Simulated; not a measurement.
Runs of the program on LaH3. The structure is cubic, space group Fm-3m (No. 225). Conventional cell: a = 5.573 Å, b = 5.573 Å, c = 5.573 Å, α = 90.00°, β = 90.00°, γ = 90.00°. Around La (site symmetry m-3m) lie 8 H at 2.41 Å. Around H (site symmetry -43m) lie 4 La at 2.41 Å and 4 H at 2.41 Å. H (site symmetry m-3m) has 8 H at 2.41 Å as nearest neighbours. The cell comes from a database or a generator and needn't be the stable form of this composition.

```tsv
level	gap on the mesh (eV)	pressure (GPa)	relaxed volume (Å³/atom)
PBE+D3(BJ)	none	0.0	10.44
PBE+D3(BJ)-ATM	none	0.0	(a)
PBE	none	0.0	10.79
PBE+D4	none	0.0	10.30
```

Alike in all rows: task relaxation of cell and atoms; potentials or basis built-in PAW; no spin polarisation; cell relaxed; k mesh 8 × 8 × 8; cutoff (eV) 420; smearing fermi-dirac 0.05 eV.

**Question.** Estimate the missing entries.

**Answer.** (a) 10.49.

Caveats: the plane-wave basis is chosen anew once the cell has moved, so the energies of steps on either side of that aren't comparable; pairwise dispersion overbinds metals, which lowers pressure and volume (some runs).

A k mesh can miss the band edges, and the runs leave out spin-orbit coupling on La.

A gap of «none» marks a metal or a gap under the smearing width.

Run times: 4 timed runs behind this (inputs of 4 atoms) needed 3 to 5.9 s of wall time each, on 2 threads of Arm Neoverse V1. Of these: PBE cell relaxation, 3 s; PBE+D3(BJ) cell relaxation, 3.9 s; PBE+D4 cell relaxation, 5.9 s. Each time covers all that its run computed. The hosts were shared, so the times are rough. The program was a development build.
